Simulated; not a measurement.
# EuSe: frozen-core PAW against all-electron methods

```xyz
2
Lattice="0.0000 3.0890 3.0890 3.0890 0.0000 3.0890 3.0890 3.0890 0.0000" Properties=species:S:1:pos:R:3 pbc="T T T"
Eu    0.0000    0.0000    0.0000
Se    3.0890    3.0890    3.0890
```

Atom numbers follow the list: Eu1, Se2.

The cell is COD entry 1537358, as deposited and not checked against the literature; nothing was relaxed. It is an old determination, and later ones may differ.

Where the f shell is localised, expect the real compound to differ from this run without U.

The magnetic state is the one reached from the start moments; no search over orders was made, so it needn't be the ground state.

Spin–orbit coupling is left out, though it moves levels of the heavy atoms by tenths of an eV or more.

Methods: DFT, PBE, PAW with the program's default frozen-core files, scalar-relativistic; DFT, PBE, all-electron PAW with datasets made for the crystal, scalar-relativistic; DFT, PBE, all-electron LAPW, scalar-relativistic.

For PAW: a Γ-centred 12×12×12 k mesh, Fermi–Dirac smearing of 0.08 eV, cutoff 420 eV, spin-polarised from start moments Eu1 7 μB. The crystal-made all-electron datasets (AE datasets) take a cutoff of 260 eV at this cell. LAPW targets a basis error of 0.5 meV/atom. The runs share mesh, smearing and spin set-up. Plane-wave (PAW) pressures include the program's estimate of the Pulay term.

Stress and pressure are positive in compression.

Levels count from the Fermi level.

```csv
quantity,PAW,AE datasets,LAPW
pressure (GPa),-1.42,-1.33,-1.33
moment of the cell (μB),6.982,6.982,6.982
highest filled spin-up level at W (eV),-0.365,-0.366,-0.366
lowest empty spin-up level at W (eV),1.869,1.878,1.878
highest filled spin-up level at U (eV),-0.334,-0.335,-0.335
lowest empty spin-up level at U (eV),0.748,0.754,0.754
highest filled spin-up level at X (eV),-0.223,-0.225,-0.225
lowest empty spin-up level at X (eV),2.680,2.690,2.690
```

PAW's pressure differs from the LAPW value by -0.08 GPa.

Run times: 3 timed runs behind this (inputs of 2 atoms) took 39 s to 2.3 min of wall time each, on one thread of Arm Neoverse V1. Launch command: `dft run input.yaml --threads 1 --pin off --max-ram 3072MiB --backend cpu --events-out ev --progress --plain --runs-dir out`. The hosts were shared with other jobs. The program was a development build.
